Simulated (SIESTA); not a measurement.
The system is NbW.

```xyz
2
Lattice="1.6174 -2.2736 0.0000 1.6174 2.2736 0.0000 0.0000 0.0000 4.5985" Properties=species:S:1:pos:R:3 pbc="T T T"
W     1.6121    0.0307    2.3159
Nb    0.0194    0.0388    0.0143
```

The cell comes from a database or a generator and needn't be the stable form of this composition.

The cell isn't the ideal one: atoms moved at random, drawn with an rms of 0.05 Å.

Base run:

| Item | Value |
| --- | --- |
| Program | SIESTA 5.4.2 |
| Functional | PBEsol |
| Potentials or basis | PseudoDojo 0.4 standard (PBEsol files) |
| Basis | DZP (energy shift 0.003 Ry; two zetas on semicore shells) |
| Grid cutoff | 800 Ry |
| Energy shift | 0.003 Ry |
| k mesh | 10 × 10 × 6 |
| Occupations | fermi-dirac, width 0.05 eV |
| Spin | no spin polarisation |

Its results: band gap on the k mesh none (metal or under the smearing width); pressure -4.1 GPa; largest force 0.200 eV/Å.

The run is repeated on the same cell with these changes: functional from PBEsol to PBE; potentials or basis from PseudoDojo 0.4 standard (PBEsol files) to PseudoDojo 0.4 standard (PBE files). What comes out?

Band gap on the k mesh none (metal or under the smearing width); pressure 3.2 GPa; largest force 0.204 eV/Å.

Caveats: short orbitals over semicore shells can move pressures by several GPa; the basis of atomic orbitals isn't converged, which shifts pressures, moduli and gaps.

Wall-clock times with 2 atoms in the input: PBE single point, 95 s on one thread of Intel Xeon Platinum 8488C (Sapphire Rapids); PBEsol single point, 1.7 min on one thread of Arm Neoverse V1. Launch command: `siesta < NbW.fdf > NbW.out 2>&1`. The times give a sense of scale, and aren't a controlled comparison. The hosts were shared, so the times are rough.
